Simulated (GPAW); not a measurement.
Hf:

```
CELL_PARAMETERS angstrom
4.96233 0.00000 0.00000
-2.48116 4.29750 0.00000
0.00000 0.00000 3.08623
ATOMIC_POSITIONS crystal
Hf 0.00000 0.00000 0.00000
Hf 0.33333 0.66667 0.50000
Hf 0.66667 0.33333 0.50000
```

This isn't the form of Hf at room conditions, which is hcp.

* Program: GPAW 26.7.0
* Task: relaxation of cell and atoms
* Functional: PBEsol
* Dispersion: D4
* Potentials or basis: PAW data sets generated in the run's folder for this functional
* Cutoff: 600 eV
* Basis: pw
* k mesh: 5 × 5 × 6
* Occupations: fermi-dirac, width 0.05 eV
* Spin: no spin polarisation

At the start: pressure -3.3 GPa; volume 21.94 Å³/atom.

Problem. How do energy, volume and symmetry change on relaxing?

Solution. Over 4 steps the energy falls by 6.9 meV/atom and the volume is 21.30 Å³/atom (-2.9 %); space group P6/mmm (No. 191, to 0.05 Å).

The path:
```
step  energy change (eV)  largest force (eV/Å)  pressure (GPa)  volume (Å³)
   1              0.0000                0.0000           -3.29        65.82
   2             -0.0078                0.0000           -2.60        65.39
   3             -0.0206                0.0000            0.06        63.86
   4             -0.0206                0.0000            0.00        63.89
```

Final structure:
```
Hf
1.0
     4.91254    0.00000    0.00000
    -2.45627    4.25438    0.00000
     0.00000    0.00000    3.05707
Hf
3
Direct
  0.00000 0.00000 0.00000
  0.33333 0.66667 0.50000
  0.66667 0.33333 0.50000
```

Caveat: the real-space grid changes only in steps as the cell moves; pairwise dispersion overbinds metals, which lowers pressure and volume.

The PBEsol+D4 cell relaxation behind this (3 atoms in its input) took 1.9 min (wall time) on one thread of Arm Neoverse V1. The host was shared with other jobs, which can slow a run.
